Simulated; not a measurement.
All numbers below come from DFT r2SCAN, scalar-relativistic, plane waves, PAW.

Structure of Ni$_{3}$Se$_{2}$:

```yaml
crystal:
  lattice:
    - [2.98914, 1.72578, 2.40131]
    - [-2.98914, 1.72578, 2.40131]
    - [0.00000, -3.45156, 2.40131]
  atoms:
    - { symbol: Ni, position: [0.50000, 0.25267, 0.74733] }
    - { symbol: Ni, position: [0.74733, 0.50000, 0.25267] }
    - { symbol: Ni, position: [0.25267, 0.74733, 0.50000] }
    - { symbol: Se, position: [0.24259, 0.24259, 0.24259] }
    - { symbol: Se, position: [0.75741, 0.75741, 0.75741] }
```

Settings: cutoff 500 eV, Γ-centred mesh 9×9×9 on the computed 5-atom cell, Gaussian smearing of 0.10 eV; no spin polarisation.

Levels along Γ–L–T–P0 | P2–Γ–F, in eV from the Fermi level, sorted by energy at each point. Points in fractions of the primitive reciprocal vectors: Γ (0.000 0.000 0.000), L (0.500 0.000 0.000), T (0.500 -0.500 0.500), P0 (0.489 -0.511 0.489), P2 (0.489 0.489 0.489), F (0.500 -0.500 0.000).
| point | k (1/Å, with 2π) | band 41 | band 42 | band 43 | band 44 | band 45 | band 46 | band 47 |
| --- | --- | --- | --- | --- | --- | --- | --- | --- |
| Γ | 0.000 | -1.07 | -0.54 | 1.22 | 1.22 | 1.74 | 2.15 | 2.23 |
| - | 0.107 | -1.06 | -0.52 | 1.06 | 1.25 | 1.61 | 2.14 | 2.24 |
| - | 0.213 | -1.08 | -0.49 | 0.70 | 1.23 | 1.47 | 2.30 | 2.56 |
| - | 0.320 | -1.11 | -0.53 | 0.35 | 1.14 | 1.28 | 2.48 | 3.22 |
| - | 0.427 | -1.13 | -0.66 | 0.12 | 0.99 | 1.08 | 2.75 | 3.98 |
| - | 0.534 | -1.06 | -0.82 | 0.01 | 0.82 | 0.92 | 3.08 | 4.49 |
| - | 0.640 | -1.00 | -0.93 | -0.04 | 0.68 | 0.80 | 3.47 | 4.33 |
| L | 0.747 | -0.98 | -0.95 | -0.05 | 0.63 | 0.76 | 3.86 | 3.96 |
| - | 0.897 | -1.07 | -0.99 | -0.11 | 0.68 | 0.74 | 4.16 | 4.19 |
| - | 1.048 | -1.07 | -1.02 | -0.41 | 0.65 | 0.89 | 4.71 | 4.85 |
| - | 1.198 | -1.15 | -0.87 | -0.79 | 0.40 | 0.91 | 4.61 | 4.75 |
| - | 1.348 | -1.20 | -1.08 | -0.80 | -0.01 | 0.54 | 5.11 | 5.14 |
| - | 1.498 | -1.20 | -1.14 | -0.79 | -0.41 | 0.09 | 6.01 | 6.11 |
| - | 1.648 | -1.21 | -0.98 | -0.84 | -0.65 | -0.26 | 7.00 | 7.16 |
| T | 1.798 | -1.24 | -0.87 | -0.87 | -0.71 | -0.42 | 7.53 | 7.53 |
| - | 1.802 | -1.24 | -0.88 | -0.86 | -0.71 | -0.42 | 7.53 | 7.54 |
| - | 1.806 | -1.24 | -0.88 | -0.86 | -0.71 | -0.42 | 7.53 | 7.54 |
| - | 1.810 | -1.24 | -0.89 | -0.85 | -0.71 | -0.42 | 7.53 | 7.54 |
| - | 1.814 | -1.24 | -0.89 | -0.85 | -0.71 | -0.42 | 7.52 | 7.54 |
| - | 1.818 | -1.24 | -0.90 | -0.84 | -0.71 | -0.42 | 7.52 | 7.55 |
| - | 1.822 | -1.24 | -0.90 | -0.84 | -0.70 | -0.42 | 7.51 | 7.55 |
| P0 | 1.826 | -1.24 | -0.91 | -0.83 | -0.70 | -0.42 | 7.51 | 7.54 |
| P2 | 1.826 | -1.24 | -0.91 | -0.83 | -0.70 | -0.42 | 7.51 | 7.54 |
| - | 2.009 | -1.25 | -1.07 | -0.52 | -0.50 | -0.36 | 6.49 | 7.23 |
| - | 2.192 | -1.31 | -0.96 | -0.42 | -0.10 | 0.18 | 5.33 | 6.79 |
| - | 2.375 | -1.29 | -0.67 | -0.39 | 0.33 | 0.68 | 5.25 | 5.73 |
| - | 2.558 | -1.17 | -0.39 | -0.04 | 0.69 | 0.77 | 4.33 | 4.64 |
| - | 2.741 | -1.12 | -0.44 | 0.79 | 0.89 | 0.95 | 2.82 | 3.67 |
| - | 2.924 | -1.05 | -0.51 | 1.10 | 1.27 | 1.38 | 1.93 | 2.79 |
| Γ | 3.107 | -1.07 | -0.54 | 1.22 | 1.22 | 1.74 | 2.15 | 2.23 |
| - | 3.257 | -1.07 | -0.48 | 0.95 | 1.12 | 1.61 | 2.15 | 2.46 |
| - | 3.407 | -1.09 | -0.42 | 0.40 | 0.94 | 1.40 | 2.80 | 2.96 |
| - | 3.557 | -1.08 | -0.55 | -0.13 | 0.87 | 1.20 | 3.43 | 3.62 |
| - | 3.707 | -1.01 | -0.81 | -0.59 | 0.82 | 1.10 | 3.54 | 4.24 |
| - | 3.857 | -1.03 | -0.85 | -0.80 | 0.69 | 1.10 | 3.42 | 4.13 |
| - | 4.007 | -1.18 | -0.71 | -0.57 | 0.57 | 1.09 | 3.30 | 3.55 |
| F | 4.157 | -1.24 | -0.67 | -0.39 | 0.51 | 1.06 | 3.25 | 3.28 |

A ferromagnetic start lost its moments in a first run, so spin was left out; other magnetic orders weren't tried.

Cost: 1 run of about 6.9 core-minutes, on Arm Neoverse V1 (shared hosts).